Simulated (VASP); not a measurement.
The system is TaCuN2.

```
Ta Cu N
1.0
     1.56800    0.90529    5.81267
    -1.56800    0.90529    5.81267
     0.00000   -1.81057    5.81267
Ta Cu N
1 1 2
Direct
  0.50000 0.50000 0.50000
  0.00000 0.00000 0.00000
  0.88100 0.88100 0.88100
  0.11900 0.11900 0.11900
```

* Program: VASP 6.6.1
* Task: relaxation of cell and atoms
* Functional: PBEsol
* Potentials or basis: VASP PAW PBE potentials, release 64 (Ta_pv, Cu, N)
* Cutoff: 600 eV
* k mesh: 8 × 8 × 8
* Occupations: gaussian, width 0.02 eV
* Spin: no spin polarisation

At the start: pressure 18.6 GPa; volume 12.38 Å³/atom.

Where does the relaxation end?

Over 11 steps the energy falls by 387.2 meV/atom and the volume is 12.23 Å³/atom (-1.2 %); space group R-3m (No. 166, to 0.05 Å).

Step by step:
```csv
step,energy change (eV),largest force (eV/Å),pressure (GPa),volume (Å³)
1,0.0000,6.4979,18.60,49.51
2,0.2922,3.4214,-28.91,60.40
3,-1.1359,1.3986,-14.75,54.15
4,-1.3671,1.7506,5.89,47.98
5,-1.4784,0.2673,-3.12,49.98
6,-1.5247,0.7973,3.94,48.38
7,-1.5334,0.5007,1.70,48.83
8,-1.5471,0.0914,-1.31,49.21
9,-1.5474,0.1443,-0.93,49.16
10,-1.5488,0.0453,0.24,48.83
11,-1.5490,0.0011,0.01,48.90
```

Final structure:
```yaml
crystal:
  lattice:
    - [1.56145, 0.90150, 5.79028]
    - [-1.56145, 0.90150, 5.79028]
    - [0.00000, -1.80300, 5.79028]
  atoms:
    - { symbol: Ta, position: [0.50000, 0.50000, 0.50000] }
    - { symbol: Cu, position: [0.00000, 0.00000, 0.00000] }
    - { symbol: N, position: [0.89444, 0.89444, 0.89444] }
    - { symbol: N, position: [0.10556, 0.10556, 0.10556] }
```

Caveat: the PAW data sets were made with another functional, which shifts forces and pressure a little.

Timing: the PBEsol cell relaxation behind this (4 atoms in its input) took 28 min of wall time on 2 MPI ranks of Intel Xeon Platinum 8259CL (Skylake/Cascade Lake). Command: `mpirun -np 2 vasp_std > vasp.out`. The host was shared, so the time is rough.
